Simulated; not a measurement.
**Polymorphs of SrZn5**

Level of theory: DFT PBE, scalar-relativistic, plane waves, PAW. Settings: cutoff 420 eV, Γ-centred meshes no coarser than 0.19 Å⁻¹ for metals and 0.3 Å⁻¹ for insulators (2π included), Gaussian smearing.

All energies are static (0 K, no zero-point motion). Larger cells and other orderings weren't all tried, so the list isn't exhaustive. The k mesh leaves about 4 meV/atom of noise in metals. No run is spin-polarised.

```csv
#,started from,space group,atoms,V (Å³/atom),ΔE (meV/atom),gap on mesh (eV)
1,database cell,Pnma (No. 62),24,19.5,0,0.00
2,database cell,P6/mmm (No. 191),6,19.0,8,0.00
3,sites of a reported Be5Au cell,F-43m (No. 216),6,19.6,151,0.00
```

The lowest structure: Space group Pnma (No. 62), orthorhombic, a = 13.146 Å, b = 5.294 Å, c = 6.726 Å. Around Sr lie 9 Zn at 3.30–3.40 Å and 8 Zn at 3.61–3.74 Å (next Zn at 3.95 Å); around Zn on Wyckoff site c (4 atoms of the primitive cell) lie 5 Zn at 2.56–2.67 Å, 2 Zn at 3.00 Å and 3 Sr at 3.30–3.37 Å; Zn on Wyckoff site c (4 atoms of the primitive cell) has 6 Zn at 2.57–2.66 Å, 2 Zn at 2.96 Å and 3 Sr at 3.31–3.37 Å; Zn on Wyckoff site c (4 atoms of the primitive cell) is coordinated by 5 Zn at 2.56–2.72 Å and 2 Zn at 2.96 Å (next Sr at 3.31 Å); Zn on Wyckoff site d (8 atoms of the primitive cell) has 8 Zn at 2.56–2.72 Å. Its energy against the elements is -0.22 eV/atom. The zero of energy is the lowest elemental structures computed at the same level; no fitted shifts are applied.

Space group Pnma (No. 62). a = 13.146 Å, b = 5.294 Å, c = 6.726 Å, α = 90.00°, β = 90.00°, γ = 90.00°
```csv
atom,site,symmetry,x,y,z
Sr,4c,.m.,0.9101,0.2500,0.6438
Zn,4c,.m.,0.5206,0.2500,0.4038
Zn,4c,.m.,0.2132,0.2500,0.1625
Zn,4c,.m.,0.2061,0.2500,0.5454
Zn,8d,1,0.3564,0.9999,0.3482
```

The second: Space group P6/mmm (No. 191), hexagonal, a = 5.560 Å, c = 4.258 Å. Around Sr lie 6 Zn at 3.21 Å and 12 Zn at 3.50 Å; Zn on Wyckoff site c (2 atoms of the primitive cell) is coordinated by 6 Zn at 2.67 Å, 3 Sr at 3.21 Å and 3 Zn at 3.21 Å; Zn on Wyckoff site g (3 atoms of the primitive cell) is coordinated by 8 Zn at 2.67–2.78 Å.

Cost: 7 of the runs behind this took 2.9 s to 16 min of wall time each (median 60 s), on 1 to 4 threads of Arm Neoverse V1 (where recorded). Launch command of the longest: `dft run input.yaml --threads 4 --pin off --max-ram 10240MiB --backend cpu --events-out ev --progress --plain --runs-dir out`. Some hosts were shared, and the program was a development build.
